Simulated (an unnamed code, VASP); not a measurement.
# Cross-check of In15P16 between VASP and the unnamed code

Wanted: the spread between two codes on one cell, functional and k mesh. The cell is taken from a series of runs on this material, whose earlier steps may have relaxed, scaled, displaced or heated it; both programs get it as it stands.

Method: plane waves, with VASP 6.6.1 beside it; LDA, in the unnamed code.

## Step 1: The structure

The cell holds 31 atoms: 15 In and 16 P. Its edges and angles: a = 10.152 Å, b = 10.152 Å, c = 10.152 Å, α = 109.5°, β = 109.5°, γ = 109.5°. It derives from InP. Nearest the centre at fractional (0.000, 0.000, 0.000): P19 at 2.27 Å, P16 at 2.27 Å, P21 at 2.27 Å, P28 at 2.27 Å, In9 at 4.06 Å, In4 at 4.06 Å, In5 at 4.06 Å, In7 at 4.06 Å. The cell carries charge −3.

## Step 2: unnamed code: single point, LDA, pair 1

The unnamed code runs on its PAW soft_1 files.

With cell and atoms fixed, the geometry can't cause a difference; cores, projectors, grids and the points listed under the comparison can.

File input.yaml:

```yaml
crystal:
  lattice:
    - [-5.861, 5.861, -5.861]
    - [5.861, 5.861, 5.861]
    - [5.861, -5.861, -5.861]
  atoms:
    - { symbol: In, position: [0.2370123268, 0.4891106213, 0.2370123268] }
    - { symbol: In, position: [0.5, 0.0, 0.5] }
    - { symbol: In, position: [0.7479017055, 0.5108893787, 0.7479017055] }
    - { symbol: In, position: [0.7629876732, 0.2520982945, 0.0] }
    - { symbol: In, position: [0.0, 0.7629876732, 0.2520982945] }
    - { symbol: In, position: [0.2370123268, 0.2370123268, 0.4891106213] }
    - { symbol: In, position: [0.5108893787, 0.7479017055, 0.7479017055] }
    - { symbol: In, position: [0.5, 0.5, 0.0] }
    - { symbol: In, position: [0.7629876732, 0.0, 0.2520982945] }
    - { symbol: In, position: [0.0, 0.5, 0.5] }
    - { symbol: In, position: [0.2520982945, 0.0, 0.7629876732] }
    - { symbol: In, position: [0.2520982945, 0.7629876732, 0.0] }
    - { symbol: In, position: [0.4891106213, 0.2370123268, 0.2370123268] }
    - { symbol: In, position: [0.7479017055, 0.7479017055, 0.5108893787] }
    - { symbol: In, position: [0.0, 0.2520982945, 0.7629876732] }
    - { symbol: P, position: [0.0, 0.2231806325, 0.0] }
    - { symbol: P, position: [0.2483760294, 0.7495748945, 0.2483760294] }
    - { symbol: P, position: [0.4988011348, 0.2504251055, 0.4988011348] }
    - { symbol: P, position: [0.7768193675, 0.7768193675, 0.7768193675] }
    - { symbol: P, position: [0.7516239706, 0.5011988652, 0.0] }
    - { symbol: P, position: [0.0, 0.0, 0.2231806325] }
    - { symbol: P, position: [0.2504251055, 0.4988011348, 0.4988011348] }
    - { symbol: P, position: [0.5011988652, 0.0, 0.7516239706] }
    - { symbol: P, position: [0.5011988652, 0.7516239706, 0.0] }
    - { symbol: P, position: [0.7495748945, 0.2483760294, 0.2483760294] }
    - { symbol: P, position: [0.0, 0.7516239706, 0.5011988652] }
    - { symbol: P, position: [0.2483760294, 0.2483760294, 0.7495748945] }
    - { symbol: P, position: [0.2231806325, 0.0, 0.0] }
    - { symbol: P, position: [0.4988011348, 0.4988011348, 0.2504251055] }
    - { symbol: P, position: [0.7516239706, 0.0, 0.5011988652] }
    - { symbol: P, position: [0.0, 0.5011988652, 0.7516239706] }
total_charge: -3
kpoints:
  mp_grid: { grid: [2, 2, 2] }
hamiltonian:
  xc: lda
  pseudopotentials: { kind: paw, paw: { folder: soft_1 }, xc_functional: pbe }
scf:
  occupations: { method: fixed }
  n_extra_bands: 11
output:
  eigenvalues: true
  band_densities:
    - { bands: [v5, v5] }
    - { bands: [v4, v4] }
    - { bands: [v3, v3] }
    - { bands: [v2, v2] }
    - { bands: [v1, v1] }
    - { bands: [c1, c1] }
    - { bands: [c2, c2] }
    - { bands: [c3, c3] }
    - { bands: [c4, c4] }
    - { bands: [c5, c5] }
  volumetric_format: npy
```

Started as:

```
dft run input.yaml --threads 4 --pin off --max-ram 17510MiB --backend cpu --events-out ev --progress --plain --runs-dir out
```

Numbers of over 12 decimals in the logs are rounded to 6 here.

The log of the run:

```text
scf.n_extra_bands = 11 over 139 filled bands (N_el = 278.0): the run solves 150 bands
Engine: dft, aarch64-unknown-linux-gnu
Pseudopotentials: kind: paw
Pseudopotential: In, paw, valence charge 13, recommended cutoff 420 eV (normal), soft_1/In.paw
Pseudopotential: P, paw, valence charge 5, recommended cutoff 420 eV (normal), soft_1/P.paw
Functional definition: SPW92
  exchange = slater_x
  correlation = pw_c
Crystal: 31 atoms, lattice volume = 805.332 Å³
Basis set: ecut = 420 eV, 15683 PW (Γ)
Bands: 150, of which v1, the nominal top of the filled ones, is band 139 counted from 1 (138 counted from 0)
Symmetry: 24 space group operations
Space group: I-43m (ITA 217), of the structure as read, at distance tolerance 9.3e-5 Å
k-points: 3 of 8
Non-local potential: In, projectors of the file, l = 0: 2, l = 1: 2, l = 2: 2, l = 3: 1
Non-local potential: P, projectors of the file, l = 0: 2, l = 1: 2, l = 2: 1
PAW form: soft (Blöchl's): semilocal exchange-correlation on the pseudo side does not see the compensation charge
PAW frozen core: In, regenerated for the run's functional, and the local potential with it (the file was generated under x = pbe(κ = 0.804, μ = 0.219515), c = pbe(β = 0.066725))
PAW frozen core: P, regenerated for the run's functional, and the local potential with it (the file was generated under x = pbe(κ = 0.804, μ = 0.219515), c = pbe(β = 0.066725))
PAW one-centre angular grid: In, 590 points (default); XC on 64 Gauss nodes
PAW one-centre angular grid: P, 110 points (default); XC on 64 Gauss nodes
Initial density: superposition of atomic densities (chi_scale 0.1, normalization cell, long waves kept (reshape's long-wave potential 0.06 eV rms))
Initial wavefunctions: pseudopotential atomic-orbital guess
Functional: x = slater, c = lda
SCF iter   1: F=—  HF=-93463.636065 eV  |F-HF|=—  |Δ(HF+E_count)|=         —  Δρ=3.76e-2  dr2=2.00e1  ethr=3.10e-3  ⟨swp⟩=6.7  Hψ=1934  notcnv=0  defer=24
preconditioner: auto → Resta (q_TF=auto, 2.285 Å⁻¹)  ε∞=4.7  [insulator: Δε(μ)=0.763 eV  Ē_g=11.294 eV  n_scr=176 (ndim 8)  ℏωp=21.8 eV  f_vac=0.000  ε∞_Penn≈4.7]
SCF iter   2: F=—  HF=-93457.518743 eV  |F-HF|=—  |Δ(HF+E_count)|=    6.12e0  Δρ=1.67e-2  dr2=2.42e0  ethr=3.10e-3  ⟨swp⟩=3.0  Hψ=1009  notcnv=0  defer=18
SCF iter   3: F=—  HF=-93457.100294 eV  |F-HF|=—  |Δ(HF+E_count)|=   4.18e-1  Δρ=6.20e-3  dr2=2.65e-1  ethr=8.72e-4  ⟨swp⟩=2.0  Hψ=591  notcnv=0  defer=21
SCF iter   4: F=—  HF=-93457.077409 eV  |F-HF|=—  |Δ(HF+E_count)|=   2.29e-2  Δρ=1.05e-3  dr2=1.98e-2  ethr=9.53e-5  ⟨swp⟩=3.7  Hψ=820  notcnv=0  defer=24
SCF iter   5: F=—  HF=-93457.076130 eV  |F-HF|=—  |Δ(HF+E_count)|=   1.28e-3  Δρ=3.94e-4  dr2=2.56e-3  ethr=7.13e-6  ⟨swp⟩=3.0  Hψ=637  notcnv=0  defer=24
SCF iter   6: F=—  HF=-93457.076401 eV  |F-HF|=—  |Δ(HF+E_count)|=   2.71e-4  Δρ=1.63e-4  dr2=2.43e-4  ethr=9.22e-7  ⟨swp⟩=3.3  Hψ=961  notcnv=0  defer=23
SCF iter   7: F=—  HF=-93457.076404 eV  |F-HF|=—  |Δ(HF+E_count)|=   3.03e-6  Δρ=2.41e-5  dr2=5.38e-6  ethr=8.74e-8  ⟨swp⟩=3.0  Hψ=956  notcnv=0  defer=22
SCF iter   8: F=—  HF=-93457.076206 eV  |F-HF|=—  |Δ(HF+E_count)|=   1.98e-4  Δρ=4.11e-6  dr2=1.78e-7  ethr=1.93e-9  ⟨swp⟩=2.0  Hψ=561  notcnv=0  defer=22
SCF iter   9: F=-93457.076206 eV  HF=-93457.076206 eV  |F-HF|=1.86e-9  |Δ(HF+E_count)|=   6.70e-8  Δρ=1.22e-6  dr2=1.75e-8  ethr=3.60e-11  ⟨swp⟩=14.0  Hψ=1898  notcnv=0
SCF 1 converged in 9 iterations: F = -93457.076206 eV  dr2 = 1.75e-8
  greatest PAW one-centre occupation: 0.983 electrons in one spin orbital (limit 2), on the In atom at site 6 (counted from 0), in its partial waves of l = 2
NSCF: frozen V_eff on 3 k-points
SCF converged after 9 iterations
Free energy (F): -93457.076206 eV
Harris-Foulkes:  -93457.076206 eV  (|F-HF|=1.86e-9)
Internal energy: -93457.076206 eV  (E = F + TS)
E sigma→0 (E₀):  -93457.076206 eV
Fermi energy:    6.586700 eV
--- Per-component energies (eV) ---
  E_band       = -940.682967
  E_kinetic    = 4413.280255
  E_local      = -20761.490554  (includes V_loc(G=0)·N_el)
  E_nonlocal   = 5500.618200
  E_hartree    = 8294.136394
  E_xc         = -3300.221038
  E_vxc        = -2358.185212  (∫ρ·V_xc dr)
  E_paw        = -69516.646716  (= ΣΔE_a)
  E_vpaw       = -4323.179123  (= ΣTr[D̂ρ^β])
  E_aug_tail   = 0.001090  (compensation charges beyond the density's cutoff)
  E_ewald      = -18092.899481
  E_core_change = 6.145645  (= ΣΔE_core)
  E_smearing   = -0.000000  (= −TS)
  E_closure    = -0.000000  (closes the sum)
  E_deformation_potential = -37.741940  (in the stress; not in F)
  Σ components = -93457.076206   (vs F -93457.076206, Δ=0.00e0)
--- Band table (eV) ---
  k-point 0: bands = [... 135 lower, 5.8181, 6.5867, 6.5867, 6.5867, 6.9801, 7.9280, 7.9280, 7.9280, ... 7 higher]
  k-point 1: bands = [... 135 lower, 5.7633, 5.9064, 6.1195, 6.5079, 8.4265, 8.4839, 8.5228, 8.5325, ... 7 higher]
  k-point 2: bands = [... 135 lower, 5.4920, 6.0038, 6.0038, 6.0038, 7.6294, 7.6294, 7.6294, 7.8890, ... 7 higher]
--- Band densities, each state counted as filled ---
  window                                       electrons  max residual (eV)  cut levels
  bands: [v5, v5]                               2.000000             1.2e-5           2
  bands: [v4, v4]                               2.000000             1.2e-5           2
  bands: [v3, v3]                               2.000000             1.4e-5           2
  bands: [v2, v2]                               2.000000             1.4e-5           2
  bands: [v1, v1]                               2.000000             1.4e-5           2
  bands: [c1, c1]                               2.000000             2.0e-6           1
  bands: [c2, c2]                               2.000000             2.0e-6           2
  bands: [c3, c3]                               2.000000             2.0e-6           2
  bands: [c4, c4]                               2.000000             2.0e-6           1
  bands: [c5, c5]                               2.000000             2.7e-6           2
```

Elapsed: 26 s, on 4 threads of Arm Neoverse V2, shared host; peak memory 2.3 GiB.

The column dr2 measures how far the density is from self-consistency, as an energy; F and HF (Harris–Foulkes) agree once it is small.

## Step 3: VASP: single point, LDA, pair 1

The same cell, functional (in two slightly different forms) and mesh now go to VASP, with its own data sets.

Lines of VASP's logs that name or quote its potential files are left out.

File INCAR:

```
SYSTEM = In15P16
PREC = Accurate
ENCUT = 400
EDIFF = 1E-06
NELM = 120
ISMEAR = 0
SIGMA = 0.01
LREAL = Auto
ALGO = Normal
GGA = PW92
NELECT = 278
NBANDS = 164
LORBIT = 11
LWAVE = .FALSE.
LCHARG = .FALSE.
ISIF = 2
LASPH = .TRUE.
GGA_COMPAT = .FALSE.
EFERMI = MIDGAP
KPAR = 2
```

File POSCAR:

```
In15P16
1.0
   -5.8610000000      5.8610000000     -5.8610000000
    5.8610000000      5.8610000000      5.8610000000
    5.8610000000     -5.8610000000     -5.8610000000
In P
15 16
Direct
    0.2370123268      0.4891106213      0.2370123268
    0.5000000000      0.0000000000      0.5000000000
    0.7479017055      0.5108893787      0.7479017055
    0.7629876732      0.2520982945      0.0000000000
    0.0000000000      0.7629876732      0.2520982945
    0.2370123268      0.2370123268      0.4891106213
    0.5108893787      0.7479017055      0.7479017055
    0.5000000000      0.5000000000      0.0000000000
    0.7629876732      0.0000000000      0.2520982945
    0.0000000000      0.5000000000      0.5000000000
    0.2520982945      0.0000000000      0.7629876732
    0.2520982945      0.7629876732      0.0000000000
    0.4891106213      0.2370123268      0.2370123268
    0.7479017055      0.7479017055      0.5108893787
    0.0000000000      0.2520982945      0.7629876732
    0.0000000000      0.2231806325      0.0000000000
    0.2483760294      0.7495748946      0.2483760294
    0.4988011348      0.2504251054      0.4988011348
    0.7768193675      0.7768193675      0.7768193675
    0.7516239706      0.5011988652      0.0000000000
    0.0000000000      0.0000000000      0.2231806325
    0.2504251054      0.4988011348      0.4988011348
    0.5011988652      0.0000000000      0.7516239706
    0.5011988652      0.7516239706      0.0000000000
    0.7495748946      0.2483760294      0.2483760294
    0.0000000000      0.7516239706      0.5011988652
    0.2483760294      0.2483760294      0.7495748946
    0.2231806325      0.0000000000      0.0000000000
    0.4988011348      0.4988011348      0.2504251054
    0.7516239706      0.0000000000      0.5011988652
    0.0000000000      0.5011988652      0.7516239706
```

File KPOINTS:

```
Automatic mesh
0
Gamma
2 2 2
0 0 0
```

PAW data sets: In_d and P (LDA family, release 64).

Started as:

```
mpirun -np 4 vasp_std
```

The log of the run:

```text
[banner, memory and clock lines left out]
running    4 mpi-ranks, on    1 nodes
[...]
|                                                                             |
|               ----> ADVICE to this user running VASP <----                  |
|                                                                             |
|     You enforced a specific xc type in the INCAR file but a different       |
|     [... a line on the potential file left out ...]
|     I HOPE YOU KNOW WHAT YOU ARE DOING!                                     |
|                                                                             |

 LDA part: xc-table for (Slater(with rela. corr.)+PW92), standard interpolation
 POSCAR, INCAR and KPOINTS ok, starting setup
[...]
entering main loop
       N       E                     dE             d eps       ncg     rms          rms(c)
DAV:   1     0.291009556434E+04    0.29101E+04   -0.10171E+05   984   0.164E+03
DAV:   2     0.386538510025E+03   -0.25236E+04   -0.24714E+04   984   0.469E+02
DAV:   3    -0.932098246203E+02   -0.47975E+03   -0.45799E+03  1108   0.221E+02
DAV:   4    -0.138879464361E+03   -0.45670E+02   -0.45087E+02  1208   0.644E+01
DAV:   5    -0.140669540145E+03   -0.17901E+01   -0.17805E+01  1256   0.119E+01BRMIX: very serious problems
 the old and the new charge density differ
 old charge density:   275.00000 new  278.00000
BRMIX: very serious problems
 the old and the new charge density differ
 old charge density:   275.00000 new  278.00000
    0.250E+01
DAV:   6    -0.133713438625E+03    0.69561E+01   -0.15402E+01  1280   0.173E+01    0.135E+01
DAV:   7    -0.133243781763E+03    0.46966E+00   -0.58793E+00  1480   0.584E+00    0.434E+00
DAV:   8    -0.133144285133E+03    0.99497E-01   -0.81288E-01  1320   0.405E+00    0.313E+00
DAV:   9    -0.133135037126E+03    0.92480E-02   -0.11925E-01  1304   0.179E+00    0.114E+00
[...]
DAV:  13    -0.133129355263E+03   -0.60819E-05   -0.11482E-04  1312   0.456E-02    0.564E-02
DAV:  14    -0.133129353874E+03    0.13885E-05   -0.15643E-05  1288   0.271E-02    0.149E-02
DAV:  15    -0.133129354015E+03   -0.14071E-06   -0.13806E-06   664   0.468E-03
   1 F= -.13312935E+03 E0= -.13312935E+03  d E =0.000000E+00
```

OUTCAR, selected parts (step 3):

```text
  Total       15.8397683     15.8397683     15.8397683     -0.0000000     -0.0000000      0.0000000
  in kB       31.5126011     31.5126011     31.5126011     -0.0000000     -0.0000000      0.0000000
  external PRESSURE =      31.5126011 kB  Pullay stress =       0.0000000 kB

 POSITION                                       TOTAL-FORCE (eV/Angst)
 -----------------------------------------------------------------------------------
      2.86668      2.86668      0.08842        -0.000711     -0.000711      0.004423
      0.00000      0.00000     -5.86100        -0.000000     -0.000000      0.000000
      2.99432      2.99432     -5.77258         0.000711      0.000711      0.004423
     -2.99432      5.94942     -2.99432        -0.000711      0.004423     -0.000711
      5.94942      2.99432      2.99432         0.004423      0.000711      0.000711
      2.86668     -0.08842     -2.86668        -0.000711     -0.004423      0.000711
      5.77258      2.99432     -2.99432        -0.004423      0.000711     -0.000711
      0.00000      5.86100      0.00000        -0.000000     -0.000000      0.000000
     -2.99432      2.99432     -5.94942        -0.000711      0.000711     -0.004423
      5.86100      0.00000      0.00000        -0.000000     -0.000000      0.000000
      2.99432     -2.99432     -5.94942         0.000711     -0.000711     -0.004423
      2.99432      5.94942      2.99432         0.000711      0.004423      0.000711
     -0.08842      2.86668     -2.86668        -0.004423     -0.000711      0.000711
      2.99432      5.77258     -2.99432         0.000711     -0.004423     -0.000711
[...]
-----------------------------------------------------------------------------------
    total drift:                                0.000041      0.000057     -0.000041

  FREE ENERGIE OF THE ION-ELECTRON SYSTEM (eV)
  ---------------------------------------------------
  free  energy   TOTEN  =      -133.1293540150 eV

  energy  without entropy=     -133.1293540150  energy(sigma->0) =     -133.12935401

[... 3 further parts left out ...]
[key lines of the parts left out:]
E-fermi :   5.1257
```

The run ends at a pressure of 3.15 GPa, with forces up to 0.0045 eV/Å.

## Step 4: Side by side

Known differences besides the potentials themselves: fixed occupations in the unnamed code, narrow Gaussian smearing in VASP; the cutoff is 420 eV in the unnamed code and 400 eV in VASP (PREC = Accurate, projectors in real space); VASP's log shows a relativistic correction to its local exchange, the unnamed code's none. Total energies have different zeros and are not compared.

Both answers:

| quantity | unnamed code | VASP | difference |
| --- | --- | --- | --- |
| gap on the k mesh (eV) | 0.393 | 0.419 | -0.026 |

A gap on the mesh is an upper bound, since the band edges may lie between its points. The cell carries a charge of -3 e against a uniform background, so its pressure also hangs on how the neutralising background is counted, and in a defect's cell a gap may be the spacing between its levels.

(Part 1 of 3 ends here.)

[Lines on the potential files, build, host, timing and source positions are cut from VASP's logs without a mark.]

[Logs are printed without paths, hosts, clocks, repeated set-up lines and the standing remarks that a program may print on its own settings, such as how far it seeks lower states.]

[Hosts, paths, dates, database ids (printed as entryN), source tags and the programs' standing remarks are cut or masked in the printed files.]

[VASP runs that did not converge can be left out without a line of their own.]
